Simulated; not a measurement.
**Ho on a Si site in SiO2: two starts of the same cell (charge -2)**

Level of theory: PBEsol, collinear spin, scalar-relativistic; plane waves to 420 eV (PAW set soft_2), k-mesh 2×2×2 shifted by half a step.

The host crystal:

```cif
data_structure
_symmetry_space_group_name_H-M 'P 1'
_symmetry_Int_Tables_number 1
_cell_length_a 5.0854
_cell_length_b 5.0854
_cell_length_c 5.0854
_cell_angle_alpha 121.344
_cell_angle_beta 121.344
_cell_angle_gamma 87.688
_cell_volume 91.02
loop_
_atom_site_label
_atom_site_type_symbol
_atom_site_fract_x
_atom_site_fract_y
_atom_site_fract_z
_atom_site_occupancy
Si1 Si 0.00000 0.00000 0.00000 1
Si2 Si 0.75000 0.25000 0.50000 1
O1 O 0.37500 0.22143 0.34643 1
O2 O 0.97143 0.62500 0.84643 1
O3 O 0.77857 0.12500 0.15357 1
O4 O 0.87500 0.02857 0.65357 1
```

The dopant sits at (0.000, 0.000, 0.000) in fractions of that cell, in a supercell of 24 atoms (matrix rows [[-1,1,0],[-1,-1,-2],[-1,-1,0]]). It takes 1 of 8 such atoms, so the crystal is heavily doped. Both runs start Ho with the same moment, and its neighbours at different places; then the atoms relax.

```
                                    start  starting moment on Ho (μB)  final moment along the start's (μB)  moment of the cell (μB)  4f electrons (Löwdin, with covalent weight)  nearest neighbours (Å)  gap on the mesh (eV)  carrier in a band of the host
 first (2.01 to 2.04 Å to the neighbours)                           4                                 3.24                     3.00                                         10.7     4 O at 2.14 to 2.18                  0.42                             no
second (2.04 to 2.08 Å to the neighbours)                           4                                 3.24                     3.00                                         10.7     4 O at 2.15 to 2.18                  0.42                             no
```

Question: Which start ends lower?

Answer: Neither: both end within 0.01 eV.

Caveats: 4f shell without a U, which puts 4f levels too near the Fermi level; open f or d shells may hold a state above the lowest; the supercell is small; one random start near the defect, so other minima are possible; a known weakness of the program can leave open 4f or 5f shells on a higher state.

Cost: 8 of the runs behind this needed 1.2 s to 5.4 min of wall time each (median 51 s), on 8 threads of Arm Neoverse V1. Among them: PBEsol single point (24 atoms), 1.2 s; PBEsol cell relaxation (6 atoms), 8.2 s; PBEsol phonon run, 34 s; PBEsol relaxation (4 runs, 24 atoms), 68 s to 5.4 min each. Launch command: `dft run input.yaml --threads 8 --pin off --max-ram 14336MiB --backend cpu --events-out ev --progress --plain --runs-dir out`. Each time covers all that its run computed. The machines were shared, and the program was a development build.
